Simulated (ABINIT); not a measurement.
TaRu:

```xyz
2
Lattice="3.0530 0.0000 0.0000 0.0000 3.0530 0.0000 0.0000 0.0000 3.3890" Properties=species:S:1:pos:R:3 pbc="T T T"
Ta    1.5265    1.5265    1.6945
Ru    0.0000    0.0000    0.0000
```

Base run:

| Property | Result |
| --- | --- |
| Program | ABINIT 10.8.3 (patched build) |
| Functional | PBEsol |
| Potentials or basis | PseudoDojo NC SR PBEsol v0.4.1 standard |
| Cutoff | 1034 eV |
| k mesh | 16 × 16 × 12, shifted |
| Occupations | gaussian, width 0.136 eV |
| Spin | no spin polarisation |

Its results: pressure -5.4 GPa.

The run is repeated on the same cell with these changes: k mesh from 16 × 16 × 12, shifted to 7 × 7 × 6; occupations from gaussian, width 0.136 eV to fermi-dirac, width 0.05 eV. What comes out?

Pressure -6.0 GPa.

Not every run made on this cell is shown here.

Run times: of two timed runs behind this (inputs of 2 atoms), the shorter took 12 s of wall time and the longer 2.7 min, on 4 MPI ranks of Intel Xeon 6975P-C (Granite Rapids). The hosts were shared with other jobs, which can slow a run.
